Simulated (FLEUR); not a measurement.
# Sn2Ir (Fm-3m) in FLEUR: a series of runs

One crystal, Sn2Ir, is run at these levels: LDA, PBEsol, r2SCAN, SCAN, TPSS; tasks: band structure.

Everything below comes from runs of FLEUR MaX-R8.1 (later development tree). Logs are shortened: lines on timing, memory, paths and dates and some standing lists are left out, and cuts for length are marked.

## 1. The structure

The structure is cubic, space group Fm-3m (No. 225). Conventional cell: a = 6.338 Å, b = 6.338 Å, c = 6.338 Å, α = 90.00°, β = 90.00°, γ = 90.00°. Ir (site symmetry m-3m) is surrounded by 8 Sn at 2.74 Å. Around Sn (site symmetry -43m) lie 4 Ir at 2.74 Å.

## 2. Band structure, LDA

File inp.xml:

```xml
<?xml version="1.0" encoding="UTF-8" standalone="no"?>
<fleurInput fleurInputVersion="0.39">
   <comment>
      Sn2Ir                                                                                               
   </comment>
   <calculationSetup>
      <cutoffs Kmax="4.47" Gmax="13.9" GmaxXC="13.9" numbands="0"/>
      <scfLoop itmax="60" minDistance="0.00001" maxIterBroyd="15" imix="Anderson" alpha="0.05" precondParam="0.0" spinf="2.0" sdNocoIR="T"/>
      <coreElectrons ctail="T" frcor="F" kcrel="0" coretail_lmax="0"/>
      <xcFunctional name="vwn" relativisticCorrections="F"/>
      <magnetism jspins="1"/>
      <soc l_soc="F" theta="0.0" phi="0.0" spav="F"/>
      <expertModes spex="0" secvar="F"/>
      <geometryOptimization l_f="F" forcealpha="1.0" forcemix="BFGS" epsdisp="0.00001" epsforce="0.00001"/>
      <ldaU l_linMix="F" mixParam="0.05" spinf="1.0"/>
   </calculationSetup>
   <cell>
      <bzIntegration valenceElectrons="75.0" mode="hist" fermiSmearingEnergy="0.00183747">
         <kPointListSelection listName="default-1"/>
         <!-- k-points included here -->
         <xi:include xmlns:xi="http://www.w3.org/2001/XInclude" href="kpts.xml"> </xi:include>
      </bzIntegration>
      <!-- symmetry operations included here -->
      <xi:include xmlns:xi="http://www.w3.org/2001/XInclude" href="sym.xml"> </xi:include>
      <bulkLattice scale="1.0">
[... 36 lines left out ...]
         <lo type="SCLO" l="0" n="4" eDeriv="0"/>
         <lo type="SCLO" l="1" n="4" eDeriv="0"/>
         <lo type="SCLO" l="1" n="4" eDeriv="1"/>
         <lo type="SCLO" l="2" n="4" eDeriv="2"/>
         <lo type="SCLO" l="3" n="4" eDeriv="2"/>
      </species>
   </atomSpecies>
   <atomGroups>
      <atomGroup species="Iridium (Ir)">
         <relPos label="                   1">.0000000000 .0000000000 .0000000000</relPos>
         <force calculate="T" relaxXYZ="TTT"/>
      </atomGroup>
      <atomGroup species="Tin (Sn)">
         <relPos label="                   2">-1.000/4.000 -1.000/4.000 -1.000/4.000</relPos>
         <relPos label="                   3">1.000/4.000 1.000/4.000 1.000/4.000</relPos>
         <force calculate="T" relaxXYZ="TTT"/>
      </atomGroup>
   </atomGroups>
   <output dos="F" band="F" slice="F">
      <checks vchk="F" cdinf="F"/>
      <bandDOS minEnergy="-.5*Htr" maxEnergy="0.5*Htr" sigma="0.015" storeEVData="T"/>
      <vacuumDOS vacdos="F" integ="F" star="F" nstars="0" locx1="0.0" locy1="0.0" locx2="0.0" locy2="0.0" nstm="0" tworkf="0.0"/>
      <unfoldingBand unfoldBand="F" supercellX="1" supercellY="1" supercellZ="1"/>
      <plotting iplot="0" polar="F">
         <plot TwoD="T" vec1="  1.0  0.0  0.0" vec2="  0.0  1.0  0.0" vec3="  0.0  0.0  1.0" zero="  0.0  0.0  0.0" file="plot"/>
      </plotting>
      <chargeDensitySlicing numkpt="0" minEigenval="0.0" maxEigenval="0.0" nnne="0" pallst="F"/>
      <specialOutput eonly="F"/>
      <moessbauerParams electricFieldGradient="T" isomerShift="T" coreHyperfine="T" valenceHyperfine="T"/>
      <magneticCircularDichroism mcd="F" energyLo="-10.0" energyUp="0.0"/>
   </output>
  <!-- We include the file relax.xml here to enable relaxations (see documentation) -->
  <xi:include xmlns:xi="http://www.w3.org/2001/XInclude" href="relax.xml"> <xi:fallback/> </xi:include>
</fleurInput>
```

File crystal.txt:

```
Sn2Ir
&input cartesian=F /
0.0000000000  3.1690000000  3.1690000000
3.1690000000  0.0000000000  3.1690000000
3.1690000000  3.1690000000  0.0000000000
1.8897261246
1.0 1.0 1.0

3
77 0.0000000000  0.0000000000  0.0000000000
50 0.7500000000  0.7500000000  0.7500000000
50 0.2500000000  0.2500000000  0.2500000000

&kpt div1=7 div2=7 div3=7 gamma=T /
```

File inp.xml (bands):

```
<?xml version="1.0" encoding="UTF-8" standalone="no"?>
<fleurInput fleurInputVersion="0.39">
   <comment>
      Sn2Ir                                                                                               
   </comment>
   <calculationSetup>
      <cutoffs Kmax="4.47" Gmax="13.9" GmaxXC="13.9" numbands="0"/>
      <scfLoop itmax="60" minDistance="0.00001" maxIterBroyd="15" imix="Anderson" alpha="0.05" precondParam="0.0" spinf="2.0" sdNocoIR="T"/>
      <coreElectrons ctail="T" frcor="F" kcrel="0" coretail_lmax="0"/>
      <xcFunctional name="vwn" relativisticCorrections="F"/>
      <magnetism jspins="1"/>
      <soc l_soc="F" theta="0.0" phi="0.0" spav="F"/>
      <expertModes spex="0" secvar="F"/>
      <geometryOptimization l_f="F" forcealpha="1.0" forcemix="BFGS" epsdisp="0.00001" epsforce="0.00001"/>
      <ldaU l_linMix="F" mixParam="0.05" spinf="1.0"/>
   </calculationSetup>
   <cell>
      <bzIntegration valenceElectrons="75.0" mode="hist" fermiSmearingEnergy="0.00183747">
         <kPointListSelection listName="path-1"/>
         <!-- k-points included here -->
         <xi:include xmlns:xi="http://www.w3.org/2001/XInclude" href="kpts.xml"> </xi:include>
      </bzIntegration>
      <!-- symmetry operations included here -->
      <xi:include xmlns:xi="http://www.w3.org/2001/XInclude" href="sym.xml"> </xi:include>
      <bulkLattice scale="1.0">
[... 35 lines left out ...]
         <energyParameters s="5" p="5" d="4" f="4"/>
         <lo type="SCLO" l="0" n="4" eDeriv="0"/>
         <lo type="SCLO" l="1" n="4" eDeriv="0"/>
         <lo type="SCLO" l="1" n="4" eDeriv="1"/>
         <lo type="SCLO" l="2" n="4" eDeriv="2"/>
         <lo type="SCLO" l="3" n="4" eDeriv="2"/>
      </species>
   </atomSpecies>
   <atomGroups>
      <atomGroup species="Iridium (Ir)">
         <relPos label="                   1">.0000000000 .0000000000 .0000000000</relPos>
         <force calculate="T" relaxXYZ="TTT"/>
      </atomGroup>
      <atomGroup species="Tin (Sn)">
         <relPos label="                   2">-1.000/4.000 -1.000/4.000 -1.000/4.000</relPos>
         <relPos label="                   3">1.000/4.000 1.000/4.000 1.000/4.000</relPos>
         <force calculate="T" relaxXYZ="TTT"/>
      </atomGroup>
   </atomGroups>
   <output dos="F" band="T" slice="F">
      <checks vchk="F" cdinf="F"/>
      <bandDOS minEnergy="-.5*Htr" maxEnergy="0.5*Htr" sigma="0.015" storeEVData="T"/>
      <vacuumDOS vacdos="F" integ="F" star="F" nstars="0" locx1="0.0" locy1="0.0" locx2="0.0" locy2="0.0" nstm="0" tworkf="0.0"/>
      <unfoldingBand unfoldBand="F" supercellX="1" supercellY="1" supercellZ="1"/>
      <plotting iplot="0" polar="F">
         <plot TwoD="T" vec1="  1.0  0.0  0.0" vec2="  0.0  1.0  0.0" vec3="  0.0  0.0  1.0" zero="  0.0  0.0  0.0" file="plot"/>
      </plotting>
      <chargeDensitySlicing numkpt="0" minEigenval="0.0" maxEigenval="0.0" nnne="0" pallst="F"/>
      <specialOutput eonly="F"/>
      <moessbauerParams electricFieldGradient="T" isomerShift="T" coreHyperfine="T" valenceHyperfine="T"/>
      <magneticCircularDichroism mcd="F" energyLo="-10.0" energyUp="0.0"/>
   </output>
  <!-- We include the file relax.xml here to enable relaxations (see documentation) -->
  <xi:include xmlns:xi="http://www.w3.org/2001/XInclude" href="relax.xml"> <xi:fallback/> </xi:include>
</fleurInput>
```

Potentials or basis: all-electron, FLAPW.

Command:

```sh
> inpgen -f crystal.txt -profile fastHighL
> # inp.xml edited to the form shown
> fleur_MPI
> fleur_MPI   # second run, on inp.xml (bands)
```

The log of the run:

```text
Welcome to FLEUR        (www.flapw.de)
      MaX-Release 8.1          (www.max-centre.eu)

 ========== k-point set info ==========
 Selected k-point list: default-1
 k-point list type: mesh
 7 x 7 x 7
 Number of k points: 20

 ------------Calculation Setup---------------------------
 Number of MPI-tasks      :            1
 Number of PE/node        :            1
 Number of OMP-threads    :            1
 Most efficient MPI parallelization for:
           1           2           4           5          10          20
 Additional eigenvalue parallelization possible
 Number of basis functions:          805
 Approximate size of matrices (H+S) per k-point:         0.010 GB
 --------------------------------------------------------
 Iteration:     1   Distance:      11.46652096 me/bohr^3
 Iteration:     2   Distance:      10.15967312 me/bohr^3
 Iteration:     3   Distance:       7.36740146 me/bohr^3
 Iteration:     4   Distance:       4.13280598 me/bohr^3
 Iteration:     5   Distance:       3.25482762 me/bohr^3
 Iteration:     6   Distance:       0.51150198 me/bohr^3
 Iteration:     7   Distance:       0.55421637 me/bohr^3
 Iteration:     8   Distance:       0.07735287 me/bohr^3
 Iteration:     9   Distance:       0.04662352 me/bohr^3
 Iteration:    10   Distance:       0.00486457 me/bohr^3
 Iteration:    11   Distance:       0.00256142 me/bohr^3
 Iteration:    12   Distance:       0.00180694 me/bohr^3
 Iteration:    13   Distance:       0.00039989 me/bohr^3
 Iteration:    14   Distance:       0.00024168 me/bohr^3
 Iteration:    15   Distance:       0.00007014 me/bohr^3
 Iteration:    16   Distance:       0.00005361 me/bohr^3
 Iteration:    17   Distance:       0.00002350 me/bohr^3
 Iteration:    18   Distance:       0.00001023 me/bohr^3
 Iteration:    19   Distance:       0.00000175 me/bohr^3

 ********************************************************************
 Run finished successfully
 Stop message:
   all done
 ********************************************************************
```

It took 99 s on 1 thread of Arm Neoverse V2, shared host; peak memory 0.08 GiB.

Results:

- Free energy: -821667.9285 eV
- Band gap along the path: none (metal or under the smearing width)
- Valence electrons inside the program's atomic spheres: Ir 29.83; Sn 19.11 (radii Ir 2.56, Sn 2.19 bohr)

Levels at the corners of the path, in eV from the Fermi level:
```
point  band 36  band 37  band 38  band 39  band 40  band 41
    Γ    -2.08     3.64     3.64     3.64     3.96     3.96
    X    -2.46    -2.13    -1.92     1.28     3.40     8.15
    W    -2.44    -1.96    -0.76     3.39     3.39     5.51
    K    -2.16    -1.47    -1.13     1.88     4.73     5.60
    Γ    -2.08     3.64     3.64     3.64     3.96     3.96
    L    -2.02     0.00     0.00     1.28     2.55     4.21
    U    -2.16    -1.47    -1.13     1.88     4.73     5.60
    W    -2.44    -1.96    -0.76     3.39     3.39     5.51
    L    -2.02     0.00     0.00     1.28     2.55     4.21
    K    -2.16    -1.47    -1.13     1.88     4.73     5.60
    U    -2.16    -1.47    -1.13     1.88     4.73     5.60
    X    -2.46    -2.13    -1.92     1.28     3.40     8.15
```

Core levels (eV from the Fermi level):
```
atom                                                                                                                                                                                                           levels
1 Ir  1s1/2 -75953.7, 2s1/2 -13273.3, 2p1/2 -12717.5, 2p3/2 -11091.4, 3s1/2 -3099.1, 3p1/2 -2849.8, 3p3/2 -2493.8, 4s1/2 -655.4, 3d3/2 -2076.4, 3d5/2 -1999.5, 4p1/2 -550.3, 4p3/2 -465.8, 4d3/2 -293.2, 4d5/2 -277.6
2 Sn                                                                                1s1/2 -28956.8, 2s1/2 -4367.1, 2p1/2 -4081.2, 2p3/2 -3850.9, 3s1/2 -838.4, 3p1/2 -722.1, 3p3/2 -680.0, 3d3/2 -473.7, 3d5/2 -465.0
3 Sn                                                                                1s1/2 -28956.8, 2s1/2 -4367.1, 2p1/2 -4081.2, 2p3/2 -3850.9, 3s1/2 -838.4, 3p1/2 -722.1, 3p3/2 -680.0, 3d3/2 -473.7, 3d5/2 -465.0
```

Caveat: spin-orbit coupling is left out, which moves the levels of the heavy elements.

## 3. Band structure, PBEsol

Changes to inp.xml since step 2:

```diff
@@ -9,3 +9,3 @@
       <coreElectrons ctail="T" frcor="F" kcrel="0" coretail_lmax="0"/>
-      <xcFunctional name="vwn" relativisticCorrections="F"/>
+      <xcFunctional name="PBEs" relativisticCorrections="F"/>
       <magnetism jspins="1"/>
```

crystal.txt is that of step 2.

Changes to inp.xml (bands) since step 2:

```diff
@@ -9,3 +9,3 @@
       <coreElectrons ctail="T" frcor="F" kcrel="0" coretail_lmax="0"/>
-      <xcFunctional name="vwn" relativisticCorrections="F"/>
+      <xcFunctional name="PBEs" relativisticCorrections="F"/>
       <magnetism jspins="1"/>
```

Potentials or basis: all-electron, FLAPW.

Command:

```sh
> inpgen -f crystal.txt -profile fastHighL
> # inp.xml edited to the form shown
> fleur_MPI
> fleur_MPI   # second run, on inp.xml (bands)
```

The log of the run:

```text
Welcome to FLEUR        (www.flapw.de)
      MaX-Release 8.1          (www.max-centre.eu)

 ========== k-point set info ==========
 Selected k-point list: default-1
 k-point list type: mesh
 7 x 7 x 7
 Number of k points: 20

 ------------Calculation Setup---------------------------
 Number of MPI-tasks      :            1
 Number of PE/node        :            1
 Number of OMP-threads    :            1
 Most efficient MPI parallelization for:
           1           2           4           5          10          20
 Additional eigenvalue parallelization possible
 Number of basis functions:          805
 Approximate size of matrices (H+S) per k-point:         0.010 GB
 --------------------------------------------------------
 Iteration:     1   Distance:      11.25592080 me/bohr^3
 Iteration:     2   Distance:      10.00402988 me/bohr^3
 Iteration:     3   Distance:       7.29848433 me/bohr^3
 Iteration:     4   Distance:       3.97103231 me/bohr^3
 Iteration:     5   Distance:       3.21443953 me/bohr^3
 Iteration:     6   Distance:       0.47887041 me/bohr^3
 Iteration:     7   Distance:       0.49113394 me/bohr^3
 Iteration:     8   Distance:       0.08005884 me/bohr^3
 Iteration:     9   Distance:       0.05036701 me/bohr^3
 Iteration:    10   Distance:       0.01467141 me/bohr^3
 Iteration:    11   Distance:       0.00918833 me/bohr^3
 Iteration:    12   Distance:       0.00393465 me/bohr^3
 Iteration:    13   Distance:       0.00032128 me/bohr^3
 Iteration:    14   Distance:       0.00022244 me/bohr^3
 Iteration:    15   Distance:       0.00006735 me/bohr^3
 Iteration:    16   Distance:       0.00005361 me/bohr^3
 Iteration:    17   Distance:       0.00002774 me/bohr^3
 Iteration:    18   Distance:       0.00001281 me/bohr^3
 Iteration:    19   Distance:       0.00000242 me/bohr^3

 ********************************************************************
 Run finished successfully
 Stop message:
   all done
 ********************************************************************
```

output (bands):

```text
Welcome to FLEUR        (www.flapw.de)
      MaX-Release 8.1          (www.max-centre.eu)

 ========== k-point set info ==========
 Selected k-point list: path-1
 k-point list type: path
 Number of k points: 60

 ------------Calculation Setup---------------------------
 Number of MPI-tasks      :            1
 Number of PE/node        :            1
 Number of OMP-threads    :            1
 Most efficient MPI parallelization for:
           1           2           3           4           5           6          10          12          15          20          30          60
 Additional eigenvalue parallelization possible
 Number of basis functions:          808
 Approximate size of matrices (H+S) per k-point:         0.010 GB
 --------------------------------------------------------
 Fermi energy correction for metals:
 Fermi energy in bands.* files may not be consistent with last density.
 Please correct it manually (e.g. in band.gnu file).

 Note: Band structure data (together with different weights) is also stored in the banddos.hdf file.
       A convenient way of extracting and plotting the data from that file is by making use of the

 ********************************************************************
 Run finished successfully
 Stop message:
   Charge density postprocessing done.
 ********************************************************************
```

out.xml (last iteration):

```text
<iteration numberForCurrentRun="   19" overallNumber="   19">
         <energyParameters units="Htr">
            <atomicEP atomType="1" spin="1" branch="6s" branchLowest="-2.96" branchHighest="1.53" value="0.1992928059"/>
            <atomicEP atomType="1" spin="1" branch="6p" branchLowest="-1.35" branchHighest="2.41" value="0.3570503039"/>
            <atomicEP atomType="1" spin="1" branch="5d" branchLowest="-10.03" branchHighest="0.58" value="0.3093667901"/>
            <atomicEP atomType="1" spin="1" branch="5f" branchLowest="-1.66" branchHighest="2.50" value="0.6412319987"/>
[... 161 lines left out ...]
            </atomTypeDependentContributions>
            <tkbTimesEntropy value="0.0003004942"/>
            <freeEnergy value="-30205.8354392862"/>
            <extrapolationTo0K value="-30205.8352890391"/>
         </totalEnergy>
         <densityConvergence units="me/bohr^3">
            <chargeDensity spin="1" distance="0.0000024176"/>
         </densityConvergence>
      </iteration>
```

Run time: 1.8 min. Hardware: 1 thread of Arm Neoverse V2, shared host; peak memory 0.09 GiB.

What came out:

* Free energy: -821942.6550 eV
* Band gap along the path: none (metal or under the smearing width)
* Valence electrons inside the program's atomic spheres: Ir 29.82; Sn 19.09 (radii Ir 2.56, Sn 2.19 bohr)

Levels at the corners of the path, in eV from the Fermi level:
```csv
point,band 35,band 36,band 37,band 38,band 39,band 40,band 41,band 42
Γ,-2.13,-2.13,3.62,3.62,3.62,3.95,3.95,3.95
X,-2.48,-2.48,-2.17,-1.96,1.32,3.34,8.21,8.21
W,-2.50,-2.46,-2.01,-0.80,3.41,3.41,5.49,5.87
K,-2.71,-2.18,-1.51,-1.17,1.90,4.69,5.65,6.03
Γ,-2.13,-2.13,3.62,3.62,3.62,3.95,3.95,3.95
L,-2.05,-2.05,-0.04,-0.04,1.30,2.62,4.19,4.19
U,-2.71,-2.18,-1.51,-1.17,1.90,4.69,5.65,6.03
W,-2.50,-2.46,-2.01,-0.80,3.41,3.41,5.49,5.87
L,-2.05,-2.05,-0.04,-0.04,1.30,2.62,4.19,4.19
K,-2.71,-2.18,-1.51,-1.17,1.90,4.69,5.65,6.03
U,-2.71,-2.18,-1.51,-1.17,1.90,4.69,5.65,6.03
X,-2.48,-2.48,-2.17,-1.96,1.32,3.34,8.21,8.21
```

Core levels (eV from the Fermi level):
```
atom                                                                                                                                                                                                           levels
1 Ir  1s1/2 -75988.8, 2s1/2 -13278.5, 2p1/2 -12719.3, 2p3/2 -11092.3, 3s1/2 -3100.7, 3p1/2 -2850.4, 3p3/2 -2494.2, 4s1/2 -656.3, 3d3/2 -2076.4, 3d5/2 -1999.4, 4p1/2 -550.8, 4p3/2 -466.4, 4d3/2 -293.4, 4d5/2 -277.8
2 Sn                                                                                1s1/2 -28975.8, 2s1/2 -4369.4, 2p1/2 -4081.7, 2p3/2 -3851.2, 3s1/2 -839.3, 3p1/2 -722.4, 3p3/2 -680.3, 3d3/2 -473.5, 3d5/2 -464.8
3 Sn                                                                                1s1/2 -28975.8, 2s1/2 -4369.4, 2p1/2 -4081.7, 2p3/2 -3851.2, 3s1/2 -839.3, 3p1/2 -722.4, 3p3/2 -680.3, 3d3/2 -473.5, 3d5/2 -464.8
```

Caveat: spin-orbit coupling is left out, which moves the levels of the heavy elements.

(Continued in part 2 of 2.)
